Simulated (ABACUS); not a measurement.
**NbRu in ABACUS: the effect of functional**

Crystal: NbRu.

```xyz
2
Lattice="2.9799 0.0000 0.0000 0.0000 2.9799 0.0000 0.0000 0.0000 3.3573" Properties=species:S:1:pos:R:3 pbc="T T T"
Ru    1.4899    1.4899    1.6787
Nb    0.0000    0.0000    0.0000
```

The cell isn't the ideal one: volume scaled by 0.98.

Alike in all runs:

```yaml
Program: ABACUS 3.10.1
Task: equation of state
Potentials_or_basis: SG15 ONCV 1.2 PBE
Cutoff: 1143 eV
Density_cutoff: 4572 eV
Basis: plane waves
k_mesh: 6 × 6 × 6
Occupations: fermi-dirac, width 0.05 eV
Spin: no spin polarisation
```

Task: One run gave: pressure 15.2 GPa. Which functional did it use?
A. PBEsol
B. LDA
C. TPSS
D. SCAN

Result: C.

```csv
functional,pressure (GPa)
LDA,6.2
PBEsol,10.7
TPSS,15.2
SCAN,13.1
```

Caveats: the potentials were made for another functional, which shifts forces and pressure.

Time and hardware: 4 timed runs behind this (inputs of 2 atoms) took 7.2 to 24 s of wall time each, on 4 MPI ranks of Intel Xeon 6975P-C (Granite Rapids). The hosts were shared with other jobs.
